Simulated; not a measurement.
SnAs:

```xyz
2
Lattice="0.0000 2.8405 2.8405 2.8405 0.0000 2.8405 2.8405 2.8405 0.0000" Properties=species:S:1:pos:R:3 pbc="T T T"
Sn    0.0000    0.0000    0.0000
As    2.8405    2.8405    2.8405
```

| Property | Result |
| --- | --- |
| Program | unnamed code |
| Task | relaxation of cell and atoms |
| Functional | PBE |
| Dispersion | D3(BJ) |
| Potentials or basis | all-electron LAPW, scalar-relativistic |
| Basis error allowed | 0.001 eV/atom |
| k mesh | 8 × 8 × 8 |
| Occupations | fermi-dirac, width 0.05 eV |
| Spin | no spin polarisation |

At the start: volume 22.92 Å³/atom.

Question: Where does the relaxation end?

Answer: Over 5 steps the energy falls by 3.2 meV/atom and the volume is 23.50 Å³/atom (+2.5 %); space group Fm-3m (No. 225, to 0.05 Å).

Step by step:
```csv
step,energy change (eV),largest force (eV/Å),volume (Å³)
1,0.0000,0.0000,45.84
2,-0.0013,0.0000,48.08
3,-0.0065,0.0000,47.03
4,-0.0065,0.0000,46.99
5,-0.0065,0.0000,46.99
```

Final structure:
```xyz
2
Lattice="0.0000 2.8642 2.8642 2.8642 0.0000 2.8642 2.8642 2.8642 0.0000" Properties=species:S:1:pos:R:3 pbc="T T T"
Sn    0.0000    0.0000    0.0000
As    2.8642    2.8642    2.8642
```

Time and hardware: the PBE+D3(BJ) cell relaxation behind this (2 atoms in its input) took 20 s of wall time on one thread of Arm Neoverse V2, with a peak memory of 0.32 GiB. The command was `dft run input.yaml --threads 1 --pin off --max-ram 3072MiB --backend cpu --events-out ev --progress --plain --runs-dir out`. The host was shared with other jobs. The program was a development build.
